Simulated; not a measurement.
Runs of the program on LaBi. Symmetry: Fm-3m, No. 225, cubic system. Conventional cell: a = 6.565 Å, b = 6.565 Å, c = 6.565 Å, α = 90.00°, β = 90.00°, γ = 90.00°. Around Bi (site symmetry m-3m) lie 6 La at 3.28 Å. Around La (site symmetry m-3m) lie 6 Bi at 3.28 Å.

| task | level | spin | cell | k mesh | cutoff (eV) | points for each segment of the path | mesh quality | gap on the mesh (eV) | pressure (GPa) | relaxed volume (Å³/atom) |
| --- | --- | --- | --- | --- | --- | --- | --- | --- | --- | --- |
| band structure | r2SCAN | SOC, no magnetisation | as given | 5 × 5 × 5 | 500 | 14 | not flagged | none | 2.0 | - |
| band structure | PBEsol | SOC, no magnetisation | as given | 5 × 5 × 5 | 420 | 14 | not flagged | none | -0.5 | - |
| band structure | RPBE | off | as given | 7 × 7 × 7 | 420 | 14 | not flagged | none | 3.7 | - |
| band structure | BLYP | off | as given | 7 × 7 × 7 | 420 | 14 | not flagged | none | 5.4 | - |
| relaxation of cell and atoms | revPBE | off | relaxed | 7 × 7 × 7 | 420 | - | not flagged | - | 0.0 | 37.75 |
| band structure | revPBE | off | as given | 7 × 7 × 7 | 420 | 14 | not flagged | none | 3.3 | - |
| single point | HSE06 | SOC, no magnetisation | as given | 3 × 3 × 3 | 420 | - | coarse | none | 1.3 | - |
| relaxation of cell and atoms | HSE06 | off | relaxed | 4 × 4 × 4 | 420 | - | coarse | none | 0.0 | (b) |
| band structure | r2SCAN | off | as given | 7 × 7 × 7 | 500 | 14 | not flagged | none | (a) | - |
| relaxation of cell and atoms | RPBE | off | relaxed | 7 × 7 × 7 | 420 | - | not flagged | - | 0.0 | 38.07 |
| relaxation of cell and atoms | BLYP | off | relaxed | 7 × 7 × 7 | 420 | - | not flagged | - | 0.0 | 39.16 |

Alike in all rows: potentials or basis built-in PAW; smearing fermi-dirac 0.05 eV.

Problem. Fill in the values left out.

Solution. (a) 2.5; (b) 36.47.

Caveats: some runs use coarse meshes; the PAW data sets come from PBE, with cores solved anew for the run's functional, which leaves a small shift of forces and pressure; spin-orbit coupling is left out, which moves the levels of the heavy elements (some runs); the magnetic or orbital state may not be the lowest (some runs); the plane-wave basis is chosen anew once the cell has moved, so the energies of steps on either side of that aren't comparable (some runs); the thresholds are loose for stress (some runs); the volume moved by +11 % from the deposited cell, more than functionals usually miss (some runs).

A k mesh can miss the band edges, and rows without SOC leave out spin-orbit coupling on Bi, La.

A gap of «none» marks a metal or a gap under the smearing width.

Runs at the PBE level aren't shown here.

Timing: 11 timed runs behind this (inputs of 2 atoms) took 3.3 to 86 s of wall time each (median 5.6 s), on 2 threads of Arm Neoverse V1. Among them: revPBE band structure, 3.3 s; RPBE band structure, 3.5 s; RPBE cell relaxation, 5.5 s; r2SCAN band structure, 10 s; HSE06 single point with spin-orbit coupling, 66 s; r2SCAN band structure with spin-orbit coupling, 86 s. Launch command: `dft run input.yaml --threads 2 --pin off --max-ram 5632MiB --backend cpu --events-out ev --progress --plain --runs-dir out`. This isn't a like-for-like benchmark. The hosts were shared, and the program was a development build.
